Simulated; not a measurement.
# Ta$_{2}$C as a strained film

These are results of DFT PBE, scalar-relativistic, plane waves, PAW, not measurements. Run with 420 eV cutoff, 15×15×8 k-mesh, Gaussian smearing of 0.10 eV, no spin polarisation.

The relaxed crystal:

```yaml
crystal:
  lattice:
    - [3.12161, 0.00000, 0.00000]
    - [-1.56081, 2.70339, 0.00000]
    - [0.00000, 0.00000, 4.96161]
  atoms:
    - { symbol: Ta, position: [0.33333, 0.66667, 0.25289] }
    - { symbol: Ta, position: [0.66667, 0.33333, 0.74711] }
    - { symbol: C, position: [0.00000, 0.00000, 0.00000] }
```

The a-b plane is strained alike in both directions, as on a substrate, while c and the atoms relax within the symmetry that the strain leaves. Stress is positive in compression; energies are free energies at the smearing used, per atom. In a metal the modulus and the response of c depend on the k mesh and the smearing, and in simple metals such as Al they can be off by tens of per cent.

Spin–orbit coupling is left out, which can shift energies with elements as heavy as these.

```
strain (%) c (Å)  σ in plane (GPa)  ΔE (meV/atom)
      -3.0  5.0496             18.67          46.48
      -2.0  5.0197             11.95          20.18
      -1.0  4.9903              5.75           4.94
      +0.0  4.9616              0.02           0.00
      +1.0  4.9351             -5.29           4.69
      +2.0  4.9080            -10.09          18.23
      +3.0  4.8816            -14.47          39.93
```

Q: Get the biaxial modulus twice, from the stresses and from the energies of the innermost pair.

A: From stress: M = −Δσ/Δε = (5.75 − (-5.29)) / 0.020 = 552 GPa. Two in-plane directions each store σε/2, so the energy density is Mε²: M = (mean ΔE)/(V ε²) = 4.81 meV / (13.957 Å³ × 0.010²) × 0.16022 GPa Å³/meV = 552 GPa. The two agree.

Q: How well does Mε², with M from the stresses, predict the outermost points?

A: 43.3 meV predicted against 46.5 computed at -3.0 %; 43.3 meV predicted against 39.9 computed at +3.0 %. Compression costs more than stretching, the usual sign of bonds that stiffen as they shorten.

Q: How does c respond, and up to what thickness can a film with 1 % or 2 % misfit stay coherent on a thick substrate?

A: c answers with ε_c = −0.56 ε. In an isotropic solid that ratio is 2ν/(1 − ν), so ν = r/(2 + r) = 0.22. A film of thickness h stores Mε²h per area, 55.2 mJ/m² per nm at 1 %. The Matthews–Blakeslee balance for pure edge misfit dislocations, h = b/(8πf(1 + ν)) × (ln(h/b) + 1), with b taken as the in-plane vector a = 3.12 Å, solved by iteration, gives 3.5 nm at f = 1 % and 1.2 nm at 2 %. This is an isotropic estimate in which the moduli cancel; the real Burgers vector, glide system, anisotropy and slow kinetics can shift it by a factor of a few, mostly upward.

Wall time of the runs with 3 atoms in the input, where recorded: PBE single point, 5.8 s; PBE cell relaxation (6 runs), 30 to 34 s each. They ran on one thread (processor not recorded). The times give a sense of scale, and aren't a controlled comparison. The program was a development build.
